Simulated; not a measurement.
PdPt:

```
Pt Pd
1.0
     1.38340    0.79871    4.56037
    -1.38340    0.79871    4.56037
     0.00000   -1.59741    4.56037
Pt Pd
1 1
Cartesian
  0.0000 0.0000 6.8406
  0.0000 0.0000 0.0000
```

The cell comes from a database or a generator and needn't be the stable form of this composition.

Program: an electronic-structure code. Alike in all runs: potentials or basis built-in PAW; cell as given. Hardware: 2 threads of Arm Neoverse V1 (shared host).

Question: Order these runs on this cell by their wall time, lowest first.
A. task band structure; level r2SCAN; spin SOC, no magnetisation; k mesh 8 × 8 × 8; cutoff (eV) 500; smearing fermi-dirac 0.05 eV; points for each segment of the path 14
B. task single point; level PBE; spin off; k mesh 11 × 11 × 11; cutoff (eV) 420; smearing gaussian 0.011 eV
C. task band structure; level r2SCAN; spin off; k mesh 8 × 8 × 8; cutoff (eV) 500; smearing fermi-dirac 0.05 eV; points for each segment of the path 14

Answer: B (2.5 s), C (6 s), A (47 s).
